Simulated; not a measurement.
SnAs, 2 atoms in the cell. It takes space group Fm-3m (No. 225, cubic). The conventional cell has a = 5.681 Å, b = 5.681 Å, c = 5.681 Å, α = 90.00°, β = 90.00°, γ = 90.00°. Sn (site symmetry m-3m) has 6 As at 2.84 Å as nearest neighbours. As (site symmetry m-3m) is surrounded by 6 Sn at 2.84 Å. 

```yaml
Program: an electronic-structure code
Task: phonons
Functional: PBEsol
Potentials_or_basis: all-electron LAPW, scalar-relativistic
Cutoff: 247 eV (chosen from the basis error)
Basis_error_allowed: 0.001 eV/atom
k_mesh: 8 × 8 × 8
Occupations: fermi-dirac, width 0.05 eV
Spin: no spin polarisation
```

Potentials or basis: all-electron LAPW, scalar-relativistic.

Command:

```bash
$ dft run input.yaml --threads 1 --pin off --max-ram 3072MiB --backend cpu --events-out ev --progress --plain --runs-dir out
```

Hardware: 1 thread of Intel(R) Xeon(R) 6975P-C (Granite Rapids) (shared host).

Question: How long does it take, and how much memory?

Answer: It took 23 s on 1 thread of Intel(R) Xeon(R) 6975P-C (Granite Rapids) (shared host), peak memory 0.43 GiB. Counts: scf iterations 19, plane waves 411, k points 29, bands 27.
